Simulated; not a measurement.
# LaP2Ru2 (I4/mmm): further runs, part 2 of 3

### Step 5. Relaxation of cell and atoms, r2SCAN+U

The input, input.yaml:

```yaml
crystal:
  lattice:
    - [-2.0127148974, 2.0127148974, 5.4756243684]
    - [2.0127148974, -2.0127148974, 5.4756243684]
    - [2.0127148974, 2.0127148974, -5.4756243684]
  atoms:
    - { symbol: La, position: [0.0, 0.0, 0.0] }
    - { symbol: Ru, position: [0.25, 0.75, 0.5] }
    - { symbol: Ru, position: [0.75, 0.25, 0.5] }
    - { symbol: P, position: [0.35491024, 0.35491024, 0.0] }
    - { symbol: P, position: [0.64508976, 0.64508976, 0.0] }
hamiltonian:
  xc: r2scan
  pseudopotentials: { kind: paw }
  hubbard:
    sites:
      - { species: La, l: f, u_eff: 5.0 }
      - { species: Ru, l: d, u_eff: 5.0 }
kpoints:
  mp_grid: { grid: [9, 9, 9] }
scf:
  occupations: { method: fermi_dirac, width: 0.05 }
output:
  forces: true
  stress: true
  eigenvalues: true
relax:
  f_tol: 0.01
  max_steps: 40
  cell: { stress_tol: 0.05 }
```

Potentials or basis: built-in PAW.

The run is started by

```
$ dft run input.yaml --threads 2 --pin off --max-ram 5632MiB --backend cpu --events-out ev --progress --plain --runs-dir out
```

What it wrote:

```text
Warning: RAYON_NUM_THREADS=2 ignored (pool sized by the plan → 2); use --threads N
basis.fft_grid_basis auto: the FFT boxes are laid along the combinations [[1, 0, 1], [0, 1, 1], [0, 0, 1]] of the cell's own vectors, 4.025, 4.025 and 6.171 Å long. The dense box has 30×30×48 points. Along the cell's own vectors, as sized, it would have 48×48×48, 2.56 times as many. Of the 16 symmetry operations that the crystal satisfies within crystal.symmetry.tolerance (time reversal apart; of a slab, those that keep its plane) the dense box along the cell's own vectors carries 16, and the one as laid loses 12 of those. basis.fft_grid_basis: typed keeps the cell's own vectors: state it where this run's energies or levels are differenced outside the engine with another run's, or held beside a run that keeps those vectors.
La: projections on atomic orbitals take those of the free atom [Kr 4d10] 4f0 5s2 5p6 5d1 6s2, of charge +0.00 (hamiltonian.pseudopotentials.projection_atoms); the dataset's partial waves leave at most 1.9e-5 of an orbital's norm unspanned inside its sphere
Ru: projections on atomic orbitals take those of the free atom [Ar 3d10] 4s2 4p6 4d7 5s1, of charge +0.00 (hamiltonian.pseudopotentials.projection_atoms); the dataset's partial waves leave at most 8.1e-6 of an orbital's norm unspanned inside its sphere
P: projections on atomic orbitals take those of the free atom [Ne] 3s2 3p3, of charge +0.00 (hamiltonian.pseudopotentials.projection_atoms); the dataset's partial waves leave at most 1.0e-7 of an orbital's norm unspanned inside its sphere
Engine: dft, aarch64-unknown-linux-gnu
Pseudopotentials: kind: paw
Pseudopotential: La, paw, valence charge 11, recommended cutoff 500 eV (meta_gga), La.paw
Pseudopotential: Ru, paw, valence charge 16, recommended cutoff 500 eV (meta_gga), Ru.paw
Pseudopotential: P, paw, valence charge 5, recommended cutoff 500 eV (meta_gga), P.paw
Functional definition: r2SCAN
  parameter k0 = 0.174
  parameter k1 = 0.065
  parameter a1 = 4.9479
  exchange = r2scan_x(k0 = k0, k1 = k1, a1 = a1)
  correlation = r2scan_c
Crystal: 5 atoms, lattice volume = 88.727 Å³
Basis set: ecut = 500 eV, 2291 PW (Γ), FFT grids on a1+a3, a2+a3, a3, exchange–correlation on 120×120×192 points (64 copies of the dense FFT grid, shifted against one another)
Bands: 32, of which v1, the nominal top of the filled ones, is band 27 counted from 1 (26 counted from 0)
Symmetry: 16 space group operations
Space group: I4/mmm (ITA 139), of the structure as read, at distance tolerance 4.5e-5 Å
k-points: 75 of 729
Non-local potential: La, projectors of the file, l = 0: 3, l = 1: 2, l = 2: 2, l = 3: 3
Non-local potential: Ru, projectors of the file, l = 0: 3, l = 1: 2, l = 2: 2, l = 3: 1
Non-local potential: P, projectors of the file, l = 0: 2, l = 1: 2, l = 2: 2
PAW form: soft (Blöchl's): semilocal exchange-correlation on the pseudo side does not see the compensation charge
PAW frozen core: La, regenerated for the run's functional (the file was generated under x = pbe(κ = 0.804, μ = 0.2195149727645171), c = pbe(β = 0.06672455060314922))
PAW frozen core: Ru, regenerated for the run's functional (the file was generated under x = pbe(κ = 0.804, μ = 0.2195149727645171), c = pbe(β = 0.06672455060314922))
PAW frozen core: P, regenerated for the run's functional (the file was generated under x = pbe(κ = 0.804, μ = 0.2195149727645171), c = pbe(β = 0.06672455060314922))
PAW one-centre angular grid: La, 974 points (default); XC on 160 Gauss nodes
PAW one-centre angular grid: Ru, 590 points (default); XC on 160 Gauss nodes
PAW one-centre angular grid: P, 302 points (default); XC on 160 Gauss nodes
Initial density: superposition of atomic densities (chi_scale 0.1, normalization cell, long waves kept (reshape's long-wave potential 0.00 eV rms))
Initial wavefunctions: pseudopotential atomic-orbital guess
Functional: x = r2scan, c = r2scan; τ floored in thin density (d = 2e-4 eV/Å³)
SCF iter   1: F=—  HF=-19563.410459 eV  |F-HF|=—  |Δ(HF+E_count)|=         —  Δρ=1.15e-1  dr2=2.24e1  dr2_τ=6.75e-1  ethr=3.10e-3  ⟨swp⟩=7.2  Hψ=10146  notcnv=0
preconditioner: auto → Kerker (q_TF=auto, 2.504 Å⁻¹)  [metal: Δε(μ)=0.011 eV  Ē_g=8.856 eV  σ=0.050 eV  W_gap=0.05  n_scr=32 (ndim 8)  ℏωp=23.3 eV  f_vac=0.000  D(μ)=3.00/eV (n_scr^D=24)]
SCF iter   2: F=—  HF=-19560.274135 eV  |F-HF|=—  |Δ(HF+E_count)|=    3.14e0  Δρ=2.73e-2  dr2=4.00e-1  dr2_τ=6.11e-1  ethr=3.10e-3  ⟨swp⟩=5.6  Hψ=7005  notcnv=0  defer=8
SCF iter   3: F=—  HF=-19560.734994 eV  |F-HF|=—  |Δ(HF+E_count)|=   4.61e-1  Δρ=1.85e-2  dr2=2.16e-1  dr2_τ=9.58e-3  ethr=7.55e-4  ⟨swp⟩=3.3  Hψ=3519  notcnv=0  defer=2
SCF iter   4: F=—  HF=-19560.881367 eV  |F-HF|=—  |Δ(HF+E_count)|=   1.46e-1  Δρ=4.11e-3  dr2=1.29e-2  dr2_τ=1.94e-3  ethr=4.08e-4  ⟨swp⟩=3.8  Hψ=4664  notcnv=0  defer=4
[... 56 lines left out ...]
SCF converged after 6 iterations
Free energy (F): -19560.899369 eV
Harris-Foulkes:  -19560.899369 eV  (|F-HF|=0.00e0)
Internal energy: -19560.880747 eV  (E = F + TS)
E sigma→0 (E₀):  -19560.890058 eV
Entropy (-TS):   -0.018622 eV (-3.724 meV/atom)
Fermi energy:    15.246185 eV
--- Per-component energies (eV) ---
  E_band       = -318.689416
  E_kinetic    = 1379.637252
  E_local      = -4906.574654  (includes V_loc(G=0)·N_el)
  E_nonlocal   = 848.132079
  E_hartree    = 1850.900344
  E_xc         = -623.473582
  E_vxc        = -833.775086  (∫ρ·V_xc dr)
  E_hubbard    = 8.851770  (on-site DFT+U / exact-exchange correction)
  E_vhub       = -20.895767  (the Hubbard potential's part of the band-sum identity)
  E_paw        = -13549.404996  (= ΣΔE_a)
  E_vpaw       = -539.510961  (= ΣTr[D̂ρ^β])
  E_aug_tail   = 0.000153  (compensation charges beyond the density's cutoff)
  E_vtau       = 52.496830  (kinetic-family band-sum trace: ∫τ·v_τ [+ j·A + Jᵃ·Aᵃ] dr)
  E_ewald      = -4568.214030
  E_core_change = -0.735083  (= ΣΔE_core)
  E_smearing   = -0.018622  (= −TS)
  E_closure    = 0.000000  (closes the sum)
  Σ components = -19560.899369   (vs F -19560.899369, Δ=0.00e0)
--- Forces (eV/Å), atoms counted from 1 ---
  atom   1  La    -0.00000000     0.00000000     0.00000000
  atom   2  Ru    -0.00000000    -0.00000000    -0.00000000
  atom   3  Ru     0.00000000     0.00000000     0.00000000
  atom   4  P      0.00000000    -0.00000000    -0.00190309
  atom   5  P     -0.00000000    -0.00000000     0.00190309
  max |Σ_I F_I| component: 5.53e-17 eV/Å
--- Stress (GPa, compression-positive) ---
       -0.009131       0.000000       0.000000
        0.000000      -0.009131      -0.000000
        0.000000      -0.000000      -0.014768
  P = ⅓ Tr σ = -0.0110 GPa (-0.110 kbar)
--- Band table (eV; the first three rows and the last of 75) ---
  k-point 0: bands = ["-58.4481", "-58.3816", "-28.0599", "-28.0599", "-27.7317", "-27.7317", "-27.5858", "-27.4968", "-19.1690", "-2.4393", "-2.2613", "-2.2613", "2.2172", "3.4132", "8.2404", "9.2230", "9.2230", "10.2109", "10.5915", "11.3080", "11.3080", "13.1320", "13.7004", "13.8675", "14.2340", "14.2340", "14.7067", "16.8934", "17.8690", "17.8690", "18.7663", "18.7722"]
  k-point 1: bands = ["-58.4438", "-58.3850", "-28.0668", "-28.0187", "-27.7783", "-27.7274", "-27.5807", "-27.5017", "-19.1622", "-2.4268", "-2.3365", "-2.3028", "2.4362", "3.4737", "8.4652", "9.0462", "9.4036", "9.9641", "10.8003", "11.0067", "11.6604", "12.9311", "13.5243", "13.7054", "14.0023", "14.0306", "14.8201", "16.6077", "16.8107", "18.1681", "18.9982", "19.0973"]
  k-point 2: bands = ["-58.4332", "-58.3943", "-28.0840", "-27.9124", "-27.8945", "-27.7165", "-27.5672", "-27.5142", "-19.1453", "-2.4835", "-2.4055", "-2.3946", "2.9116", "3.6320", "8.4173", "9.4430", "9.8166", "9.8716", "10.1614", "11.2459", "11.9840", "12.6129", "12.8947", "13.3328", "13.4221", "13.6151", "15.0690", "15.9289", "16.8451", "18.1027", "18.7087", "19.0693"]
  k-point 74: bands = ["-58.4457", "-58.3838", "-28.0515", "-28.0501", "-27.7433", "-27.7420", "-27.5838", "-27.4986", "-19.1604", "-2.5302", "-2.3112", "-2.2418", "2.9722", "2.9827", "8.3878", "8.9709", "9.0583", "9.9594", "10.7016", "11.1005", "11.1304", "12.3488", "13.7141", "14.1837", "14.7853", "15.4273", "16.3059", "16.7479", "16.8722", "17.9546", "18.3332", "18.6445"]
Occupation matrices written to <dir>
--- Relaxed structure (4 steps of the walk, 4 accepted, 1 SCFs on fresh bases) ---
  F+E_penalty+E_count = -19560.89936872 eV   max|allowed force component| = 1.903e-3 eV/Å   (the final SCF, on the basis selected at the relaxed cell)
  cell:  # Å, volume = 89.2176 Å³
    - [-2.01992806245857, 2.01992806245857, 5.466620997859311]
    - [2.01992806245857, -2.01992806245857, 5.466620997859311]
    - [2.01992806245857, 2.01992806245857, -5.466620997859311]
  atoms:
    - { symbol: La, position: [6.336166834189542e-20, 6.336166834189524e-20, -1.5506341833306122e-34] }
    - { symbol: Ru, position: [0.25000000000000006, 0.7499999999999998, 0.4999999999999999] }
    - { symbol: Ru, position: [0.7499999999999998, 0.25000000000000006, 0.4999999999999999] }
    - { symbol: P, position: [0.35227483787739544, 0.35227483787739544, 4.101113827283135e-34] }
    - { symbol: P, position: [0.6477251621226044, 0.6477251621226044, 6.657134574896456e-34] }
```

Wall time 91 s (2 threads of Arm Neoverse V1, shared host); peak memory 0.98 GiB.

Results:

- Free energy: -19560.8994 eV
- Relaxed volume: 17.84 Å³/atom
- Relaxed cell: a = 6.168 Å, b = 6.168 Å, c = 6.168 Å, α = 141.77°, β = 141.77°, γ = 55.18°
- Space group after relaxing (to 0.05 Å): I4/mmm (No. 139)
- Energy gained by relaxing: 2.9 meV/atom
- Ionic steps: 5
- Pressure after relaxing: 0.0 GPa
- Band gap on the k mesh: none (metal or under the smearing width)

The path:
```
step  energy change (eV)  largest force (eV/Å)  volume (Å³)
   1              0.0000                0.4594        88.73
   2             -0.0038                0.1933        90.29
   3             -0.0144                0.0319        89.05
   4             -0.0145                0.0018        89.22
   5             -0.0147                0.0019        89.22
```

Final structure:
```
La Ru P
1.0
    -2.01993    2.01993    5.46662
     2.01993   -2.01993    5.46662
     2.01993    2.01993   -5.46662
La Ru P
1 2 2
Direct
  0.00000 0.00000 0.00000
  0.25000 0.75000 0.50000
  0.75000 0.25000 0.50000
  0.35227 0.35227 0.00000
  0.64773 0.64773 0.00000
```

Levels at points of the mesh, in eV from the Fermi level:
| k point | band 22 | band 23 | band 24 | band 25 | band 26 | band 27 | band 28 | band 29 | band 30 | band 31 |
| --- | --- | --- | --- | --- | --- | --- | --- | --- | --- | --- |
| (0.00, 0.00, 0.00) | -2.11 | -1.55 | -1.38 | -1.01 | -1.01 | -0.54 | 1.65 | 2.62 | 2.62 | 3.52 |

Eigenvalues of the final occupation matrices:
```csv
site,spin,trace,eigenvalues
site 1,1,0.04,0.00 0.00 0.01 0.01 0.01 0.01 0.01
site 2,1,3.84,0.62 0.79 0.80 0.82 0.82
site 3,1,3.84,0.62 0.79 0.80 0.82 0.82
```

Caveat: the magnetic or orbital state may not be the lowest; the plane-wave basis is chosen anew once the cell has moved, so the energies of steps on either side of that aren't comparable; U without spin polarisation on a metal has little footing; the PAW data sets come from PBE, with cores solved anew for the run's functional, which leaves a small shift of forces and pressure; the U is typed as a test and isn't derived for this compound. The run has no spin-orbit coupling, so splittings on La are missing.

### Step 6. Relaxation of cell and atoms, r2SCAN+U

Edit input.yaml of step 5 so:

```diff
@@ -16,4 +16,4 @@
     sites:
-      - { species: La, l: f, u_eff: 5.0 }
-      - { species: Ru, l: d, u_eff: 5.0 }
+      - { species: La, l: f, u_eff: 6.0 }
+      - { species: Ru, l: d, u_eff: 6.0 }
 kpoints:
```

Potentials or basis: built-in PAW.

The run is started by

```
$ dft run input.yaml --threads 2 --pin off --max-ram 5632MiB --backend cpu --events-out ev --progress --plain --runs-dir out
```

Run time: 93 s. Hardware: 2 threads of Arm Neoverse V1, shared host; peak memory 0.98 GiB.

The run converged. Its results:

```
Free energy                            : -19559.1477 eV
Relaxed volume                         : 17.86 Å³/atom
Relaxed cell                           : a = 6.159 Å, b = 6.159 Å, c = 6.159 Å, α = 141.64°, β = 141.64°, γ = 55.38°
Space group after relaxing (to 0.05 Å) : I4/mmm (No. 139)
Energy gained by relaxing              : 4.5 meV/atom
Ionic steps                            : 5
Pressure after relaxing                : 0.0 GPa
Largest force after relaxing           : 0.004 eV/Å
Band gap on the k mesh                 : none (metal or under the smearing width)
```

Forces in eV/Å, atoms in the order of the input:
```
La   0.000  0.000  0.000
Ru   0.000  0.000  0.000
Ru   0.000  0.000  0.000
P    0.000  0.000 -0.004
P    0.000  0.000  0.004
```

The path:
| step | energy change (eV) | largest force (eV/Å) | volume (Å³) |
| --- | --- | --- | --- |
| 1 | 0.0000 | 0.5448 | 88.73 |
| 2 | -0.0065 | 0.2451 | 90.61 |
| 3 | -0.0221 | 0.0251 | 89.17 |
| 4 | -0.0222 | 0.0036 | 89.32 |
| 5 | -0.0224 | 0.0037 | 89.32 |

Final structure:
```yaml
crystal:
  lattice:
    - [-2.02355, 2.02355, 5.45342]
    - [2.02355, -2.02355, 5.45342]
    - [2.02355, 2.02355, -5.45342]
  atoms:
    - { symbol: La, position: [0.00000, 0.00000, 0.00000] }
    - { symbol: Ru, position: [0.25000, 0.75000, 0.50000] }
    - { symbol: Ru, position: [0.75000, 0.25000, 0.50000] }
    - { symbol: P, position: [0.35185, 0.35185, 0.00000] }
    - { symbol: P, position: [0.64815, 0.64815, 0.00000] }
```

Levels at points of the mesh, in eV from the Fermi level:
```tsv
k point	band 24	band 25	band 26	band 27	band 28	band 29	band 30	band 31
(0.00, 0.00, 0.00)	-1.55	-1.09	-1.09	-0.53	1.78	2.70	2.70	3.51
```

Eigenvalues of the final occupation matrices:
```
  site  spin  trace                         eigenvalues
site 1     1   0.04  0.00 0.00 0.00 0.01 0.01 0.01 0.01
site 2     1   3.85            0.60 0.80 0.80 0.82 0.82
site 3     1   3.85            0.60 0.80 0.80 0.82 0.82
```

Caveat: the magnetic or orbital state may not be the lowest; the plane-wave basis is chosen anew once the cell has moved, so the energies of steps on either side of that aren't comparable; U without spin polarisation on a metal has little footing; the PAW data sets come from PBE, with cores solved anew for the run's functional, which leaves a small shift of forces and pressure; the U is typed as a test and isn't derived for this compound. The run has no spin-orbit coupling, so splittings on La are missing.

[end of part 2 of 3]
